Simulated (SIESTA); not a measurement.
# MoN2 under changes of volume

One of the cells (13.204 Å³/atom); the others are scaled copies at fixed shape and fractional positions:

```xyz
6
Lattice="5.4002 -1.8814 0.0000 5.4002 1.8814 0.0000 -1.5963 0.0000 3.8989" Properties=species:S:1:pos:R:3 pbc="T T T"
Mo    6.1708    0.0000    1.2002
Mo    3.0334    0.0000    2.6986
N     4.9695    0.0000    3.2942
N     4.2347    0.0000    0.6047
N     8.1128    0.0000    2.1698
N     1.0914    0.0000    1.7290
```

The cell comes from a database or a generator and needn't be the stable form of this composition.

- Program: SIESTA 5.4.2
- Functional: PBEsol
- Potentials or basis: PseudoDojo 0.4 standard (PBEsol files)
- Basis: DZP (energy shift 0.003 Ry; two zetas on semicore shells)
- Grid cutoff: 800 Ry
- Energy shift: 0.003 Ry
- k mesh: 8 × 8 × 7
- Occupations: fermi-dirac, width 0.05 eV
- Spin: no spin polarisation

| volume (Å³/atom) | energy over the lowest point (meV/atom) | pressure (GPa) | largest force (eV/Å) |
| --- | --- | --- | --- |
| 12.168 | 24.31 | 13.4 | 1.515 |
| 12.427 | ? | ? | ? |
| 12.686 | 0.00 | 2.1 | 0.643 |
| 13.204 | 8.35 | -6.9 | 0.294 |
| 13.463 | 22.73 | -10.8 | 0.466 |
| 13.722 | 43.03 | -14.2 | 0.783 |

Question: What does the run at 12.427 Å³/atom give?

Answer: Energy over the lowest point 7.63 meV/atom; pressure 7.4 GPa; largest force 1.062 eV/Å.

Worked out: A Birch-Murnaghan fit of order 3 (a polynomial in V^(-2/3)) to the other rows has its minimum at 12.80 Å³/atom with B0 = V·E''(V) = 237 GPa and B' = 4.3 at fixed shape and positions, which overstates the stiffness. It gives 7.62 meV/atom at 12.427 Å³/atom, against the run's 7.63, and -dE/dV = 7.4 GPa, against 7.4.

Energies are extrapolated to zero smearing.

Caveats: the basis of atomic orbitals isn't converged, which shifts pressures, moduli and gaps; forces of over 1 eV/Å show positions far from the minimum, so gaps and moduli don't describe the material at rest (some runs).

Run times: 6 timed runs behind this (PBEsol single point; inputs of 6 atoms) needed 3.4 to 4.1 min of wall time each (median 3.9 min), on one thread of Arm Neoverse V2. Launch command of the longest: `siesta MoN2.fdf > MoN2.out 2>&1`. The hosts were shared with other jobs, which can slow a run.
